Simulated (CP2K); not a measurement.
# Be2C (Fm-3m) in CP2K: a run that goes wrong, beside a sound one

Two runs on Be2C: the first has a flaw, the second is sound.

Everything below comes from runs of CP2K 2026.2. Logs are shortened: lines on timing, memory, paths and dates and some standing lists are left out, and cuts for length are marked.

**1. The structure**

The structure is cubic, space group Fm-3m (No. 225). The conventional cell has a = 4.330 Å, b = 4.330 Å, c = 4.330 Å, α = 90.00°, β = 90.00°, γ = 90.00°. Around C (site symmetry m-3m) lie 8 Be at 1.87 Å. Be (site symmetry -43m) has 4 C at 1.87 Å as nearest neighbours.

**2. A run with an altered input**

Contents of be2c_scf.inp:

```
&GLOBAL
  PROJECT be2c_scf
  RUN_TYPE ENERGY_FORCE
  PRINT_LEVEL LOW
&END GLOBAL
&FORCE_EVAL
  METHOD QS
  STRESS_TENSOR ANALYTICAL
  &DFT
    BASIS_SET_FILE_NAME BASIS_MOLOPT_UZH
    POTENTIAL_FILE_NAME POTENTIAL_UZH
    &MGRID
      CUTOFF 850
      REL_CUTOFF 60
      NGRIDS 4
    &END MGRID
    &QS
      METHOD GPW
      EPS_DEFAULT 1.0E-9
    &END QS
    &KPOINTS
      SCHEME MONKHORST-PACK 11 11 11
      GAMMA_CENTERED T
      SYMMETRY T
      SYMMETRY_BACKEND SPGLIB
    &END KPOINTS
    &SCF
      SCF_GUESS ATOMIC
      EPS_SCF 1.0E-6
      MAX_SCF 100
      CHOLESKY OFF
      EPS_EIGVAL 1.0E-7
      &DIAGONALIZATION ON
        ALGORITHM STANDARD
      &END DIAGONALIZATION
      &MIXING ON
        METHOD BROYDEN_MIXING
        ALPHA 0.4
        BETA 1.5
        NBUFFER 8
      &END MIXING
      &SMEAR ON
        METHOD FERMI_DIRAC
        ELECTRONIC_TEMPERATURE [K] 580.226
      &END SMEAR
    &END SCF
    &XC
      &XC_FUNCTIONAL PBE
      &END XC_FUNCTIONAL
    &END XC
    &PRINT
      &KPOINTS ON
      &END KPOINTS
      &MULLIKEN ON
      &END MULLIKEN
      &MO ON
        ENERGIES T
        OCCUPATION_NUMBERS T
        &EACH
          QS_SCF 0
        &END EACH
        ADD_LAST NUMERIC
      &END MO
    &END PRINT
  &END DFT
  &SUBSYS
    &CELL
      ABC 3.0617723625 3.0617723626 3.0617723626
      ALPHA_BETA_GAMMA 59.9999999991 59.9999999997 59.9999999998
      PERIODIC XYZ
    &END CELL
    &COORD
      SCALED
      C   0.0000000000 0.0000000000 0.0000000000
      Be  0.7500000000 0.7500000000 0.7500000000
      Be  0.2500000000 0.2500000000 0.2500000000
    &END COORD
    &KIND C
      BASIS_SET TZVP-MOLOPT-PBE-GTH-q4
      POTENTIAL GTH-PBE-q4
    &END KIND
    &KIND Be
      BASIS_SET TZVP-MOLOPT-PBE-GTH-q4
      POTENTIAL GTH-PBE-q4
    &END KIND
    &PRINT
      &ATOMIC_COORDINATES ON
      &END ATOMIC_COORDINATES
      &CELL ON
      &END CELL
      &SYMMETRY ON
      &END SYMMETRY
    &END PRINT
  &END SUBSYS
  &PRINT
    &FORCES ON
    &END FORCES
    &STRESS_TENSOR ON
    &END STRESS_TENSOR
  &END PRINT
&END FORCE_EVAL
```

Potentials or basis: POTENTIAL_UZH C GTH-PBE-q4, Be GTH-PBE-q4; TZVP-MOLOPT-PBE-GTH basis.

The run is started by

```console
> OMP_NUM_THREADS=1 cp2k.psmp -i be2c_scf.inp -o be2c_scf.out
```

be2c_scf.out:

```text

 CP2K| version string:                                       CP2K version 2026.2
 CP2K| Input file name                                              be2c_scf.inp

 GLOBAL| Force Environment number                                              1
 GLOBAL| Basis set file name                                    BASIS_MOLOPT_UZH
 GLOBAL| Potential file name                                       POTENTIAL_UZH
 GLOBAL| MM Potential file name                                     MM_POTENTIAL
 GLOBAL| Coordinate file name                                      __STD_INPUT__
 GLOBAL| Method name                                                        CP2K
[... 41 lines left out ...]
 *******************************************************************************
 *   ___                                                                       *
 *  /   \                                                                      *
 * [ABORT]                                                                     *
 *  \___/             Extra MOs (ADDED_MOS) are required for smearing          *
 *    |                                                                        *
 *  O/|                                                                        *
 * /| |                                                                        *
 * / \                                                   qs_environment.F:2248 *
 *******************************************************************************

 ===== Routine Calling Stack =====

            2 qs_init_subsys
            1 CP2K
```

Run time: 0.25 s. Hardware: 1 thread of Arm Neoverse V2, shared host; peak memory 0.13 GiB.

The input was rejected before any iteration. The input was made wrong on purpose: smearing without added orbitals (added_mos = [0]).

**3. Single point, PBE, 6.77 Å³/atom**

Contents of be2c_eos.inp:

```
&GLOBAL
  PROJECT be2c_eos
  RUN_TYPE ENERGY_FORCE
  PRINT_LEVEL LOW
&END GLOBAL
&FORCE_EVAL
  METHOD QS
  STRESS_TENSOR ANALYTICAL
  &DFT
    BASIS_SET_FILE_NAME BASIS_MOLOPT_UZH
    POTENTIAL_FILE_NAME POTENTIAL_UZH
    &MGRID
      CUTOFF 850
      REL_CUTOFF 60
      NGRIDS 4
    &END MGRID
    &QS
      METHOD GPW
      EPS_DEFAULT 1.0E-9
    &END QS
    &KPOINTS
      SCHEME MONKHORST-PACK 11 11 11
      GAMMA_CENTERED T
      SYMMETRY T
      SYMMETRY_BACKEND SPGLIB
    &END KPOINTS
    &SCF
      SCF_GUESS ATOMIC
      EPS_SCF 1.0E-6
      MAX_SCF 100
      ADDED_MOS 12
      CHOLESKY OFF
      EPS_EIGVAL 1.0E-7
      &DIAGONALIZATION ON
        ALGORITHM STANDARD
      &END DIAGONALIZATION
      &MIXING ON
        METHOD BROYDEN_MIXING
        ALPHA 0.4
        BETA 1.5
        NBUFFER 8
      &END MIXING
      &SMEAR ON
        METHOD FERMI_DIRAC
        ELECTRONIC_TEMPERATURE [K] 580.226
      &END SMEAR
    &END SCF
    &XC
      &XC_FUNCTIONAL PBE
      &END XC_FUNCTIONAL
    &END XC
    &PRINT
      &KPOINTS ON
      &END KPOINTS
      &MULLIKEN ON
      &END MULLIKEN
      &MO ON
        ENERGIES T
        OCCUPATION_NUMBERS T
        &EACH
          QS_SCF 0
        &END EACH
        ADD_LAST NUMERIC
      &END MO
    &END PRINT
  &END DFT
  &SUBSYS
    &CELL
      ABC 3.0617723625 3.0617723626 3.0617723626
      ALPHA_BETA_GAMMA 59.9999999991 59.9999999997 59.9999999998
      PERIODIC XYZ
    &END CELL
    &COORD
      SCALED
      C   0.0000000000 0.0000000000 0.0000000000
      Be  0.7500000000 0.7500000000 0.7500000000
      Be  0.2500000000 0.2500000000 0.2500000000
    &END COORD
    &KIND C
      BASIS_SET TZVP-MOLOPT-PBE-GTH-q4
      POTENTIAL GTH-PBE-q4
    &END KIND
    &KIND Be
      BASIS_SET TZVP-MOLOPT-PBE-GTH-q4
      POTENTIAL GTH-PBE-q4
    &END KIND
    &PRINT
      &ATOMIC_COORDINATES ON
      &END ATOMIC_COORDINATES
      &CELL ON
      &END CELL
      &SYMMETRY ON
      &END SYMMETRY
    &END PRINT
  &END SUBSYS
  &PRINT
    &FORCES ON
    &END FORCES
    &STRESS_TENSOR ON
    &END STRESS_TENSOR
  &END PRINT
&END FORCE_EVAL
```

Potentials or basis: POTENTIAL_UZH C GTH-PBE-q4, Be GTH-PBE-q4; TZVP-MOLOPT-PBE-GTH basis.

The run is started by

```console
> OMP_NUM_THREADS=1 cp2k.psmp -i be2c_eos.inp -o be2c_eos.out
```

Wall time 50 s (1 thread of Arm Neoverse V2, shared host); peak memory 0.27 GiB.

Results (log left out):

- Free energy: -953.4884 eV
- Pressure: 4.3 GPa
- Band gap on the k mesh: 3.22 eV, indirect (least direct gap 4.22 eV)
- Mulliken charges: C -0.88; Be +0.44 e

Levels at points of the mesh, in eV from the valence-band top:
| k point | band 3 | band 4 | band 5 | band 6 | band 7 | band 8 | band 9 | band 10 | band 11 |
| --- | --- | --- | --- | --- | --- | --- | --- | --- | --- |
| (0.00, 0.00, 0.00) | -15.28 | 0.00 | 0.00 | 0.00 | 4.22 | 4.22 | 4.22 | 7.30 | 14.97 |

Caveat: Mulliken charges move with the basis; an odd mesh through Γ misses points on the zone boundary, where band edges often lie; the basis of atomic orbitals isn't converged, which shifts pressures, moduli and gaps. As with any semilocal functional, this PBE gap is likely too small.
